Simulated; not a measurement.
A (100) slab of ZrS (Fm-3m (No. 225)), 5 planes, outer planes ZrS (top) and ZrS (bottom), with 10 atoms (Zr5S5) in a surface cell of A = 13.345 Å², as cut from the bulk:

```
CELL_PARAMETERS angstrom
3.65302 0.00000 0.00000
0.00000 3.65302 0.00000
0.00000 0.00000 25.33230
ATOMIC_POSITIONS crystal
Zr 0.50000 0.50000 0.29606
S 0.00000 0.00000 0.29606
Zr 0.00000 0.00000 0.39803
S 0.50000 0.50000 0.39803
Zr 0.50000 0.50000 0.50000
S 0.00000 0.00000 0.50000
Zr 0.00000 0.00000 0.60197
S 0.50000 0.50000 0.60197
Zr 0.50000 0.50000 0.70394
S 0.00000 0.00000 0.70394
```

Theory: DFT PBEsol, scalar-relativistic, plane waves, PAW. Cutoff 420 eV; k points 10×10×1 on the computed 10-atom cell (Γ-centred); Gaussian smearing, width 0.10 eV; no spin polarisation.

Against the same 10 atoms in the bulk, the slab as cut lies 1.728 eV higher and the relaxed slab 0.687 eV higher.

(1) Work out the surface energy before and after relaxation.

(2) What is the ideal work of this cut, per area?

Answers

(1) The slab has two faces, so γ = (E_slab − N·E_bulk)/(2A), the mean of both. As cut: 1.728/(2 × 13.345) = 0.0647 eV/Å², and 1 eV/Å² = 16.02 J/m², so γ = 1.04 J/m². Relaxed: 0.687/(2 × 13.345) = 0.0257 eV/Å² = 0.41 J/m². Relaxation recovers 60 % of the cost of cutting.

(2) Griffith's ideal work is 2γ: 2.07 J/m² if the new faces stay rigid, 0.82 J/m² if they relax. One thickness was run, 5 planes, so γ can still shift with it.

Timing: 4 of the runs behind this (inputs of 2 to 10 atoms) needed 8.6 s to 9.4 min of wall time each, on one thread of Intel Xeon 6975P-C (Granite Rapids) or Intel Xeon at 2.5 GHz (Skylake/Cascade Lake). The hosts were shared, so the times are rough. The program was a development build.
